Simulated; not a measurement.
**ThGa2 under changes of volume**

One of the cells (22.609 Å³/atom); the others are scaled copies at fixed shape and fractional positions:

```
Th Ga
1.0
     4.27714    0.00000    0.00000
    -2.13857    3.70411    0.00000
     0.00000    0.00000    4.28117
Th Ga
1 2
Direct
  0.00000 0.00000 0.00000
  0.66667 0.33333 0.50000
  0.33333 0.66667 0.50000
```

| Item | Value |
| --- | --- |
| Program | unnamed code |
| Functional | revPBE |
| Potentials or basis | NC with PseudoDojo standard (PBE files) |
| Cutoff | 1088 eV (not typed: the program's choice for these potentials) |
| k mesh | 7 × 7 × 6 |
| Occupations | fermi-dirac, width 0.025 eV |
| Spin | spin-orbit coupling, no magnetisation |

```tsv
volume (Å³/atom)	energy over the lowest point (meV/atom)	pressure (GPa)
21.279	?	?
21.722	16.67	5.1
22.166	5.55	2.9
22.609	0.19	1.0
23.052	0.00	-0.8
23.495	4.46	-2.4
```

What does the run at 21.279 Å³/atom give?

Energy over the lowest point 34.20 meV/atom; pressure 7.6 GPa.

Worked out: A Birch-Murnaghan fit of order 3 (a polynomial in V^(-2/3)) to the other rows has its minimum at 22.85 Å³/atom with B0 = V·E''(V) = 91 GPa and B' = 4.4 at fixed shape and positions, which overstates the stiffness. It gives 34.14 meV/atom at 21.279 Å³/atom, against the run's 34.20, and -dE/dV = 7.6 GPa, against 7.6.

Energies are extrapolated to zero smearing.

Caveats: the potentials were made for another functional, which shifts forces and pressure.

Timing: 6 timed runs behind this (revPBE single point with spin-orbit coupling; inputs of 3 atoms) took 27 to 56 s of wall time each (median 29 s), on 2 threads of Arm Neoverse V2. Launch command: `dft run input.yaml --threads 2 --pin off --max-ram 5120MiB --backend cpu --events-out ev --progress --plain --runs-dir out`. The hosts were shared, and the program was a development build.
